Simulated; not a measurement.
CrBr2:

```
Br Cr
1.0
     3.74467   -1.83106    0.00000
     3.74467    1.83106    0.00000
    -0.72685    0.00000    6.46595
Br Cr
2 1
Direct
  0.35423 0.35423 0.76677
  0.64577 0.64577 0.23323
  0.00000 0.00000 0.00000
```

The cell is a database's computed one.

Base run:

- Program: an electronic-structure code
- Functional: LDA
- Potentials or basis: built-in PAW
- Cutoff: 420 eV
- Density cutoff: 1680 eV
- k mesh: 8 × 8 × 4
- Occupations: fermi-dirac, width 0.05 eV
- Spin: collinear spin, ferromagnetic start
- Starting moments: [0.0, 0.0, 3.0] μB

Its results: band gap on the k mesh 0.26 eV, indirect (least direct gap 0.47 eV); pressure -4.2 GPa; net moment 4.00 μB per cell; site moments Br -0.01; Cr +3.49 μB; largest force 0.579 eV/Å.

Question: After a change of settings the same cell gave: band gap on the k mesh 1.29 eV, indirect (least direct gap 1.53 eV); pressure -2.8 GPa; net moment 4.00 μB per cell; site moments Br -0.05; Cr +3.57 μB; largest force 0.324 eV/Å. Which change was it?
A. functional from LDA to r2SCAN; cutoff from 420 eV to 500 eV; density cutoff from 1680 eV to 2000 eV
B. functional from LDA to PBEsol
C. hubbard terms from none to Cr d U = 3 eV; hubbard projectors from none to ortho-atomic (the default)

Answer: C.

The U term pushes filled and empty states of the shell apart.

Caveats: the PAW data sets come from PBE, with cores solved anew for the run's functional, which leaves a small shift of forces and pressure; the magnetic or orbital state may not be the lowest (some runs).

Not every run made on this cell is shown here.

Time and hardware: 10 timed runs behind this (inputs of 3 atoms) needed 9.8 s to 4 min of wall time each (median 2.5 min), on 1 to 2 threads of various AMD EPYC, Arm Neoverse and Intel Xeon processors, plus one NVIDIA H100 GPU for 2 of the runs. For example: PBEsol band structure, 9.8 s on 2 threads; r2SCAN band structure, 46 s on one thread. The times give a sense of scale, and aren't a controlled comparison. The hosts were shared, and the program was a development build.
